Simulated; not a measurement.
**NbAs2: a faulty run and its cure**

Intended: NbAs2, PBEsol, plane waves and PAW. The input:

```yaml
crystal:
  lattice:
    - [4.684, -1.698, 0.0]
    - [4.684, 1.698, 0.0]
    - [-3.83093, 0.0, 6.79326]
  atoms:
    - { symbol: Nb, position: [0.7217, 0.0, 1.3349] }
    - { symbol: Nb, position: [4.8153, 0.0, 5.4584] }
    - { symbol: As, position: [3.3872, 0.0, 0.7364] }
    - { symbol: As, position: [2.1499, 0.0, 6.0569] }
    - { symbol: As, position: [6.2483, 0.0, 3.2064] }
    - { symbol: As, position: [-0.7112, 0.0, 3.5868] }
basis:
  ecutwfc: 420
kpoints:
  mp_grid: { grid: [6, 6, 4] }
hamiltonian:
  xc: pbesol
scf:
  occupations: { method: gaussian, width: 0.1 }
  max_iter: 72
output:
  forces: true
  stress: true
  eigenvalues: true
```

Command:

```bash
dft run input.yaml --threads 1 --pin off --max-ram 2560MiB --backend cpu --events-out ev --progress --plain --runs-dir out
```

The program printed (HF is the Harris–Foulkes energy, dr2 the density residual in eV):

```text
Pseudopotential: As, paw, valence charge 15, recommended cutoff 420 eV (normal)
Crystal: 6 atoms, lattice volume = 108.059 Å³
Basis set: ecut = 420 eV, 2131 PW (Γ), exchange–correlation on 72×72×108 points (8 copies of the dense FFT grid, shifted against one another)
Bands: 52, of which v1, the nominal top of the filled ones, is band 43 counted from 1 (42 counted from 0)
Symmetry: 1 space group operations
Space group: P1 (ITA 1), of the structure as read, at distance tolerance 4.8e-5 Å
k-points: 76 of 144 (time reversal used)
PAW frozen core: Nb, regenerated for the run's functional, and the local potential with it (the file was generated under x = pbe(κ = 0.804, μ = 0.2195), c = pbe(β = 0.0667))
PAW frozen core: As, regenerated for the run's functional, and the local potential with it (the file was generated under x = pbe(κ = 0.804, μ = 0.2195), c = pbe(β = 0.0667))
Initial density: superposition of atomic densities, corrected by the library's trained network
SCF iter   1: HF=-94055.999186 eV  Δρ=6.38e0  dr2=9.46e4
SCF iter   2: HF=-63526.031689 eV  Δρ=4.97e0  dr2=5.05e4
SCF iter   3: HF=-29340.278548 eV  Δρ=1.48e0  dr2=2.54e3
automatic band count: iteration 3 solves 51 bands in place of 52: the levels show a gap, and the empty bands left out lie too high to hold charge; the band table lists the bands solved (type scf.n_extra_bands for more)
SCF iter   4: HF=-27737.626313 eV  Δρ=6.66e-1  dr2=1.07e3
   ...
automatic band count: iteration 5 solves 52 bands in place of 51: the levels no longer show a gap clear of their residuals, so the SCF keeps every band
SCF iter  14: HF=-27557.164308 eV  Δρ=8.67e-5  dr2=5.91e-6
SCF iter  15: HF=-27557.164319 eV  Δρ=2.64e-5  dr2=4.56e-7
SCF iter  16: F=-27557.164319 eV  HF=-27557.164319 eV  Δρ=8.80e-6  dr2=9.68e-8
SCF 1 converged in 16 iterations: F = -27557.164319 eV  dr2 = 9.68e-8
SCF converged after 16 iterations
Free energy (F): -27557.164319 eV
E sigma→0 (E₀):  -27557.160073 eV
Entropy (-TS):   -0.008491 eV (-1.415 meV/atom)
Fermi energy:    15.457368 eV
--- Forces (eV/Å), atoms counted from 1 ---
  atom   1  Nb    78.37818357   322.17741871 -1714.10698707
  atom   2  Nb   -78.36624853  -322.18411041  1714.12041209
  atom   3  As   -84.23961972  -126.75480212   772.21504748
  atom   4  As    84.35152292   127.35908596  -775.36718580
  atom   5  As   -95.11263088  -122.60793656   767.77556519
  atom   6  As    94.99004745   122.01024409  -764.63679667
--- Stress (GPa, compression-positive) ---
       91.279902      33.978713    -311.332097
       33.978703     160.836110    -801.900677
     -311.332060    -801.900714    4490.945344
  P = ⅓ Tr σ = 1581.0205 GPa (15810.205 kbar)
```

**Question.** What is the cause?
A. Too few SCF iterations allowed
B. Lattice vectors converted from bohr twice
C. Cartesian positions typed as fractional ones
D. A functional's name that the program doesn't know
E. A smearing that washes the moments out

**Answer.** C. The positions, taken modulo the cell, no longer form the crystal. The cure is fractional positions.

Fix (which also takes the mesh and iteration limit of the reference run):

```diff
 crystal:
   atoms:
-    - { symbol: Nb, position: [0.7217, 0.0, 1.3349] }
-    - { symbol: Nb, position: [4.8153, 0.0, 5.4584] }
-    - { symbol: As, position: [3.3872, 0.0, 0.7364] }
-    - { symbol: As, position: [2.1499, 0.0, 6.0569] }
-    - { symbol: As, position: [6.2483, 0.0, 3.2064] }
-    - { symbol: As, position: [-0.7112, 0.0, 3.5868] }
+    - { symbol: Nb, position: [0.1574, 0.1574, 0.1965] }
+    - { symbol: Nb, position: [0.8426, 0.8426, 0.8035] }
+    - { symbol: As, position: [0.4059, 0.4059, 0.1084] }
+    - { symbol: As, position: [0.5941, 0.5941, 0.8916] }
+    - { symbol: As, position: [0.86, 0.86, 0.472] }
+    - { symbol: As, position: [0.14, 0.14, 0.528] }
 kpoints:
-  mp_grid: { grid: [6, 6, 4] }
+  mp_grid: { grid: [12, 12, 6] }
 scf:
-  max_iter: 72
```

Result of the mended run: a pressure of -2.37 GPa, a largest force of 0.201 eV/Å, no gap. The faulty run's energy lay 115 eV per atom higher.

The mended run took 39 s on 1 thread of Intel(R) Xeon(R) 6975P-C (Granite Rapids), with other jobs on the host, peak memory 1.1 GiB.